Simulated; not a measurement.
LaSe, DFT, PBEsol, all-electron LAPW, scalar-relativistic, run on 1 thread of Arm Neoverse V1 on a shared host.

The cell is COD entry 1537354, as deposited and not checked against the literature; nothing was relaxed. The listed cell was then made from it by scaling, straining or moving an atom.

Command: `dft run input.yaml --threads 1 --pin off --max-ram 3072MiB --backend cpu --events-out ev --progress --plain --runs-dir out`

```yaml
crystal:
  lattice:
    - [0.0, 3.0037040865, 3.0037040865]
    - [3.0037040865, 0.0, 3.0037040865]
    - [3.0037040865, 3.0037040865, 0.0]
  atoms:
    - { symbol: La, position: [0.0, 0.0, 0.0] }
    - { symbol: Se, position: [0.5, 0.5, 0.5] }
kpoints:
  mp_grid: { grid: [7, 7, 7] }
  band_path:
    path:
      - [0.0, 0.0, 0.0]
      - [0.5, 0.0, 0.5]
      - [0.625, 0.25, 0.625]
      - [0.375, 0.375, 0.75]
      - [0.0, 0.0, 0.0]
      - [0.5, 0.5, 0.5]
      - [0.5, 0.25, 0.75]
      - [0.5, 0.0, 0.5]
    npoints: 5
scf:
  occupations: { method: fermi_dirac, width: 0.02 }
hamiltonian:
  xc: pbesol
  pseudopotentials: { kind: all_electron, lapw: { basis_error: 0.00025 } }
output:
  forces: true
  stress: true
  eigenvalues: true
```

(1) How large is the problem that the program sets up?

(2) About how long does it take, and how much memory does it use?

Answers

(1) 20 irreducible k-points, 339 plane waves at Γ, 32 bands.

(2) 15 s of wall time for 9 SCF iterations, with a peak of 0.3 GiB. Times on shared machines scatter by tens of per cent.
